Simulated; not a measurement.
**Sb₂Se₃ and a variant**

Base: an entry of the Crystallography Open Database (COD), its atoms then relaxed with PBE in this cell.

```xyz
20
Lattice="11.7700 0.0000 0.0000 0.0000 3.9620 0.0000 0.0000 0.0000 11.6200" Properties=species:S:1:pos:R:3 pbc="T T T"
Sb    0.3010    0.9905    3.8154
Sb   11.4690    2.9715    7.8046
Sb    5.5840    2.9715    9.6254
Sb    6.1860    0.9905    1.9946
Sb    1.7512    2.9715    0.4538
Sb   10.0188    0.9905   11.1662
Sb    4.1338    0.9905    6.2638
Sb    7.6362    2.9715    5.3562
Se    0.6518    0.9905   10.0971
Se   11.1182    2.9715    1.5229
Se    5.2332    2.9715    4.2871
Se    6.5368    0.9905    7.3329
Se    1.5172    2.9715    5.1999
Se   10.2528    0.9905    6.4201
Se    4.3678    0.9905   11.0099
Se    7.4022    2.9715    0.6101
Se    2.5324    0.9905    2.2746
Se    9.2376    2.9715    9.3454
Se    3.3526    2.9715    8.0846
Se    8.4174    0.9905    3.5354
```

Atoms are numbered from 1 in the order listed; like atoms form one site, named after its first atom.

Computed with an electronic-structure code: DFT, PBE, plane waves and PAW, scalar-relativistic, 420 eV cutoff, Γ-centred 3×7×3 k-points, Fermi–Dirac smearing 0.02 eV.

Gradients in 10²¹ V/m²:

```tsv
site	atoms	V_zz base	η base	V_zz variant	η variant
Sb1	1, 2, 3, 4	-10.43	0.50	-10.90	0.51
Sb5	5, 6, 7, 8	-13.74	0.02	-14.33	0.02
Se9	9, 10, 11, 12	15.27	0.95	-15.04	0.98
Se13	13, 14, 15, 16	-26.4	0.12	-26.7	0.11
Se17	17, 18, 19, 20	7.57	0.55	8.14	0.47
```

Problem. Which change was made?
A. atom 14 (Se) moved by 0.15 Å along (0.000, 0.150, 0.000) Å
B. volume scaled by 1.02, ions at fixed fractional positions
C. x and y compressed by 1 %, ions at fixed fractional positions
D. volume scaled by 0.97, ions at fixed fractional positions

Solution. C. The largest change of V_zz along a kept axis is on Sb5, from -13.74 to -14.33. In per cent, |V_zz| changes by +4 to +5 on Sb, +1 to +7 on Se (all sites that start above 0.5, bar those whose gradient vanishes or changes sign or whose main axis turns by over 40°). On Se9 the largest principal value lies along another axis in the second run, so the two V_zz can't be compared directly.

Without spin–orbit coupling (the program notes it for Sb) the gradients can shift by some per cent, and by up to a factor of two, as the program warns. With these PAW files V_zz is typically within 2 to 3 % of all-electron values, but misses above 10 % occur on Sb.

Cost: 5 timed runs behind this (inputs of 20 atoms) needed 3 to 12 min of wall time each (median 3.5 min), on 2 threads of Arm Neoverse N1. Launch command: `dft run input.yaml --threads 2 --pin off --max-ram 5120MiB --backend cpu --events-out ev --progress --plain --runs-dir out`. The hosts were shared with other jobs. The program was a development build.
